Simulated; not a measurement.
## GaN: the effect of functional

Crystal: GaN.

```xyz
2
Lattice="0.0000 2.0916 2.0916 2.0916 0.0000 2.0916 2.0916 2.0916 0.0000" Properties=species:S:1:pos:R:3 pbc="T T T"
Ga    0.0000    0.0000    0.0000
N     2.0916    2.0916    2.0916
```

Measurements of this composition are mostly on another form, of space group No. 186.

The cell isn't the ideal one: volume scaled by 0.94.

Alike in all runs:

```yaml
Program: an electronic-structure code
Task: single point
Potentials_or_basis: all-electron LAPW, scalar-relativistic
Cutoff: 363 eV (chosen from the basis error)
Basis_error_allowed: 0.001 eV/atom
k_mesh: 11 × 11 × 11
Occupations: fermi-dirac, width 0.05 eV
Spin: no spin polarisation
```

```tsv
functional	gap on the mesh (eV)	pressure (GPa)
LDA	0.72	-0.2
PBEsol	?	?
r2SCAN	1.49	6.4
```

Q: What does the run with functional PBEsol give?

A: gap on the mesh 0.86 eV; pressure 6.5 GPa.

Caveats: an odd mesh through Γ misses points on the zone boundary, where band edges often lie.

Wall-clock times with 2 atoms in the input: LDA single point, 10 s; PBEsol single point, 11 s; r2SCAN single point, 13 s. They ran on one thread of Arm Neoverse V1. Each time covers all that its run computed. The hosts were shared with other jobs. The program was a development build.
